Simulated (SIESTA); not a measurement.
LaP under changes of volume

One of the cells (27.339 Å³/atom); the others are scaled copies at fixed shape and fractional positions:

```xyz
2
Lattice="0.0000 3.0125 3.0125 3.0125 0.0000 3.0125 3.0125 3.0125 0.0000" Properties=species:S:1:pos:R:3 pbc="T T T"
La    0.0000    0.0000    0.0000
P     3.0125    3.0125    3.0125
```

| Item | Value |
| --- | --- |
| Program | SIESTA 5.4.2 |
| Functional | PBEsol |
| Potentials or basis | PseudoDojo 0.4 standard (PBEsol files) |
| Basis | DZP (energy shift 0.003 Ry; two zetas on semicore shells) |
| Grid cutoff | 800 Ry |
| Energy shift | 0.003 Ry |
| k mesh | 8 × 8 × 8 |
| Occupations | fermi-dirac, width 0.05 eV |
| Spin | no spin polarisation |

```csv
volume (Å³/atom),energy over the lowest point (meV/atom),pressure (GPa)
25.699,21.15,4.8
26.245,?,?
26.792,1.07,1.1
27.339,0.00,-0.5
27.886,3.94,-1.8
28.432,12.61,-3.2
28.979,25.63,-4.4
```

Q: What does the run at 26.245 Å³/atom give?

A: Energy over the lowest point 8.01 meV/atom; pressure 2.9 GPa.

Worked out: A Birch-Murnaghan fit of order 3 (a polynomial in V^(-2/3)) to the other rows has its minimum at 27.18 Å³/atom with B0 = V·E''(V) = 77 GPa and B' = 3.8. It gives 7.99 meV/atom at 26.245 Å³/atom, against the run's 8.01, and -dE/dV = 2.9 GPa, against 2.9.

Energies are extrapolated to zero smearing.

Caveats: the basis of atomic orbitals isn't converged, which shifts pressures, moduli and gaps.

Time and hardware: 7 timed runs behind this (PBEsol single point; inputs of 2 atoms) took 53 to 67 s of wall time each (median 57 s), on one thread of Arm Neoverse V1. Launch command of the longest: `siesta LaP.fdf > LaP.out 2>&1`. The hosts were shared with other jobs, which can slow a run.
